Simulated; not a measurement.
Runs of the program on MgTl. The structure is cubic, space group Pm-3m (No. 221). The conventional cell has a = 3.628 Å, b = 3.628 Å, c = 3.628 Å, α = 90.00°, β = 90.00°, γ = 90.00°. Tl (site symmetry m-3m) has 8 Mg at 3.14 Å as nearest neighbours. Mg (site symmetry m-3m) is surrounded by 8 Tl at 3.14 Å.

| level | cutoff (eV) | gap on the mesh (eV) | pressure (GPa) | relaxed volume (Å³/atom) |
| --- | --- | --- | --- | --- |
| revPBE | 420 | none | 0.0 | 25.45 |
| BLYP | 420 | none | 0.0 | 27.21 |
| r2SCAN | 500 | none | 0.0 | (a) |
| LDA | 420 | none | 0.0 | 22.38 |
| PBEsol | 420 | none | 0.0 | (b) |

Alike in all rows: task relaxation of cell and atoms; potentials or basis built-in PAW; no spin polarisation; cell relaxed; k mesh 7 × 7 × 7; smearing fermi-dirac 0.05 eV.

**Question.** Fill in the values left out.

**Answer.** (a) 23.67; (b) 23.39.

Caveats: the plane-wave basis is chosen anew once the cell has moved, so the energies of steps on either side of that aren't comparable; the PAW data sets come from PBE, with cores solved anew for the run's functional, which leaves a small shift of forces and pressure.

A k mesh can miss the band edges, and the runs leave out spin-orbit coupling on Tl.

A gap of «none» marks a metal or a gap under the smearing width.

Wall time of the runs with 2 atoms in the input: PBEsol cell relaxation, 2.5 s; LDA cell relaxation, 2.7 s; revPBE cell relaxation, 3.2 s; BLYP cell relaxation, 4.4 s; r2SCAN cell relaxation, 5.5 s. They ran on 2 threads of Arm Neoverse V1. This isn't a like-for-like benchmark. The hosts were shared, and the program was a development build.
